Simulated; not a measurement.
TiMo:

```
Mo Ti
1.0
     1.59357   -2.36042    0.00000
     1.59357    2.36042    0.00000
     0.00000    0.00000    4.25072
Mo Ti
1 1
Cartesian
  0.0000 0.0000 0.0000
  1.5936 0.0000 2.1254
```

The cell comes from a database or a generator and needn't be the stable form of this composition.

| Item | Value |
| --- | --- |
| Program | unnamed code |
| Task | single point |
| Functional | PBE |
| Potentials or basis | all-electron LAPW, scalar-relativistic |
| Cutoff | 263 eV (chosen from the basis error) |
| Basis error allowed | 0.001 eV/atom |
| k mesh | 10 × 10 × 6 |
| Occupations | fermi-dirac, width 0.05 eV |
| Spin | no spin polarisation |

On this cell: pressure -0.3 GPa; largest force under 0.003 eV/Å; band gap on the k mesh none (metal or under the smearing width).

The same run follows on a disturbed copy (atoms moved at random, drawn with an rms of 0.05 Å):

```
CELL_PARAMETERS angstrom
1.59357 -2.36042 0.00000
1.59357 2.36042 0.00000
0.00000 0.00000 4.25072
ATOMIC_POSITIONS crystal
Mo 0.00842 0.00481 0.00563
Ti 0.50073 0.49163 0.49888
```

Question: What does the disturbed cell give?

Answer: The energy (extrapolated to zero smearing) moves by +3.0 meV/atom; pressure -0.2 GPa; largest force 0.264 eV/Å; band gap on the k mesh none (metal or under the smearing width).

Forces on the atoms (eV/Å):
```
Mo  -0.205 -0.039 -0.162
Ti   0.205  0.039  0.162
```

Stress tensor (GPa, compression positive):
```
-0.10 -0.02  0.05
-0.02 -1.53  0.02
 0.05  0.02  1.00
```

Timing: of two timed runs behind this (PBE single point; inputs of 2 atoms), the shorter took 55 s of wall time and the longer 3.8 min, on one thread of Arm Neoverse N1. Launch command: `dft run input.yaml --threads 1 --pin off --max-ram 3072MiB --backend cpu --events-out ev --progress --plain --runs-dir out`. The hosts were shared, and the program was a development build.
